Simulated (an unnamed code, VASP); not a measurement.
# TaN, level by level in two programs

```
Ta N
1.0
     0.00000    2.18144    2.18144
     2.18144    0.00000    2.18144
     2.18144    2.18144    0.00000
Ta N
1 1
Cartesian
  2.1814 2.1814 2.1814
  0.0000 0.0000 0.0000
```

The cell comes from a database or a generator and needn't be the stable form of this composition.

Single points on this cell with VASP 6.6.1 and the unnamed code. Each row is one pair of runs. Alike in all rows: spin: off; k mesh: 10 × 10 × 10; smearing: fermi-dirac, width 0.05 eV.

| level | VASP's potentials, cutoff | unnamed code's potentials, cutoff | gap on the k mesh at the Fermi level (eV), VASP | gap on the k mesh at the Fermi level (eV), the unnamed code | pressure (GPa), VASP | pressure (GPa), the unnamed code |
| --- | --- | --- | --- | --- | --- | --- |
| LDA | VASP PAW LDA potentials, release 64 (Ta_pv, N), 520 eV | unnamed-code PAW, 420 eV | none | none | -1.8 | -3.8 |
| PBE | VASP PAW PBE potentials, release 64 (Ta_pv, N), 520 eV | unnamed-code PAW, 420 eV | none | none | 14.1 | 13.1 |
| r2SCAN | VASP PAW PBE potentials, release 64 (Ta_pv, N), 520 eV | unnamed-code PAW, 500 eV | none | none | 10.5 | 8.3 |

Pressure (GPa): the two programs differ by at most 2.12.

A gap of «none» marks a metal or a gap that the smearing closes.

Caveats: the PAW data sets were made with another functional, which shifts forces and pressure a little (VASP); the pressure holds a Pulay correction of +0.6 GPa for the finite cutoff (unnamed code); the PAW data sets come from PBE, with cores solved anew for the run's functional, which leaves a small shift of forces and pressure (unnamed code); the pressure holds a Pulay correction of +0.5 GPa for the finite cutoff (unnamed code).

Wall times: PBE single point in the unnamed code, 0.89 s on 2 threads; LDA single point in the unnamed code, 0.94 s on 2 threads; r2SCAN single point in the unnamed code, 1.9 s on 2 threads. They ran on various AMD EPYC, Arm Neoverse and Intel Xeon processors. The hosts were shared with other jobs. The unnamed code was a development build.
